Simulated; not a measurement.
**Sr3AlO4F: Field gradients at the nuclei**

The cell is a computed structure from the Materials Project (it need not be an observed phase), atoms as given.

```xyz
18
Lattice="-3.4179 3.4179 5.6313 3.4179 -3.4179 5.6313 3.4179 3.4179 -5.6313" Properties=species:S:1:pos:R:3 pbc="T T T"
Sr   -1.1535    2.2644    5.6313
Sr    1.1535    2.2644    0.0000
Sr    2.2644    1.1535    5.6313
Sr    4.5714    1.1535    0.0000
Sr    0.0000    0.0000    2.8157
Sr    0.0000    0.0000    8.4470
Al    0.0000    3.4179    2.8157
Al    3.4179    0.0000    2.8157
O    -0.9724    2.4455    1.6677
O     2.4455   -0.9724    3.9636
O     4.3903    0.9724    3.9636
O    -0.9724    4.3903    3.9636
O     0.9724    2.4455    3.9636
O     4.3903   -0.9724    1.6677
O     2.4455    0.9724    1.6677
O     0.9724    4.3903    1.6677
F     0.0000    0.0000    5.6313
F     0.0000    0.0000    0.0000
```

Sites (sets of like atoms) are named by element and the number of their first atom in this list.

All values are calculated (DFT, PBE, plane waves and PAW, scalar-relativistic, 420 eV cutoff, Γ-centred 4×4×4 k-points, Fermi–Dirac smearing 0.02 eV), not measured.

Conventions: |V_zz| ≥ |V_yy| ≥ |V_xx|, η = (V_xx − V_yy)/V_zz, C_Q = eQV_zz/h. Directions are in the Cartesian axes of the cell vectors above, for the atom listed; none is given where the gradient is under 0.02 or η is above 0.95.

(1) Which values are expected at the nuclei?

## Answers

(1) 

| site | first atom | first shell | V_zz (10²¹ V/m²) | η | direction of V_zz (x, y, z) |
| --- | --- | --- | --- | --- | --- |
| Sr1 | 1 | 6 O at 2.47–2.71 Å, 2 F at 2.54 Å | 3.06 | 0.01 | -0.71 0.71 0.00 |
| Sr5 | 5 | 2 F at 2.82 Å, 8 O at 2.87 Å | 4.78 | 0.00 | 0.00 0.00 1.00 |
| Al | 7 | 4 O at 1.79 Å | -1.54 | 0.00 | 0.00 0.00 1.00 |
| O | 9 | 1 Al at 1.79 Å; also 5 Sr at 2.47–2.87 Å | -2.07 | 0.02 | 0.59 0.59 -0.54 |
| F | 17 | 6 Sr at 2.54–2.82 Å | 0.68 | 0.00 | 0.00 0.00 1.00 |

An axis of threefold or higher order runs through Sr5, Al and F, so V_zz lies along it and η is zero.

Without spin–orbit coupling (the program notes it for Sr) the gradients can shift by some per cent, and by up to a factor of two, as the program warns.

Cost: the run behind this (18 atoms in its input) took 34 s (wall time) on one thread of Arm Neoverse V1. Command: `dft run input.yaml --threads 1 --pin off --max-ram 2560MiB --backend cpu --events-out ev --progress --plain --runs-dir out`. The host was shared, and the program was a development build.
